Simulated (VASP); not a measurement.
Here is a VASP 6.6.1 calculation.

The input INCAR:

```
SYSTEM = Li2O
ALGO = Fast
EDIFF = 1E-7
ENCUT = 520
GGA = PE
ISIF = 2
ISMEAR = 0
LASPH = .TRUE.
LCHARG = .TRUE.
LELF = .TRUE.
LREAL = .FALSE.
LVHAR = .TRUE.
LWAVE = .FALSE.
NBANDS = 13
NELM = 80
PREC = Accurate
SIGMA = 0.05
```

File KPOINTS:

```
k-points
0
G
  8 8 8
  0 0 0
```

Contents of POSCAR:

```
Li2O
1.0
    0.0000000000      2.3129114561      2.3129114561
    2.3129114561      0.0000000000      2.3129114561
    2.3129114561      2.3129114561      0.0000000000
Li O
2 1
Direct
    0.2212483589      0.2557503282      0.2442496718
    0.7212483589      0.7557503282      0.7442496718
    0.0249436076     -0.0049887215      0.0049887215
```

Potentials or basis: VASP PAW PBE potentials, release 64 (Li_sv, O).

Run with:

```console
$ cat potpaw_PBE.64/Li_sv/POTCAR potpaw_PBE.64/O/POTCAR > POTCAR
$ mpirun -np 1 vasp_std > vasp.out
```

(1) Predict the band gap on the k mesh.

(2) Predict the largest force.

Results:

(1) 4.90 eV, indirect (least direct gap 5.19 eV).

(2) 0.969 eV/Å.

Cost: the PBE single point behind this (3 atoms in its input) took 35 s of wall time on one MPI rank of Intel Xeon Platinum 8488C (Sapphire Rapids). The host was shared with other jobs, which can slow a run.
